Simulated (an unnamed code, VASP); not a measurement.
One calculation of HCl, two programs

```
H Cl
1.0
    -1.95757    1.95755    2.64998
     1.95757   -1.95755    2.64998
     1.95757    1.95755   -2.64998
H Cl
1 1
Cartesian
  0.0000 0.0000 3.7705
  0.0000 0.0000 5.0699
```

Alike in both runs: functional PBEsol; k mesh 8 × 8 × 8; no spin polarisation.

The unnamed code relaxed the structure, and its values are those at the end. VASP's run is a single point on that final structure, the one shown.

|  | VASP | unnamed code |
| --- | --- | --- |
| version | VASP 6.6.1 | unnamed code |
| potentials or method | VASP PAW PBE potentials, release 64 (H, Cl) | scalar-relativistic, plane waves, PAW |
| plane-wave cutoff (eV) | 520 | 420 |
| occupations | gaussian, width 0.01 eV | fixed |
| valence electrons in the cell | 8 | 8 |

```csv
,VASP,unnamed code,unnamed code less VASP
gap on the k mesh at the Fermi level (eV),5.09,5.06,-0.026
least direct gap on the mesh (eV),5.09,5.06,-0.026
pressure (GPa),-0.3,0.0,+0.25
rms of the force components (eV/Å),0.058,0.000,-0.0576
```

Caveats: the PAW data sets were made with another functional, which shifts forces and pressure a little (VASP). A k mesh can miss the band edges.
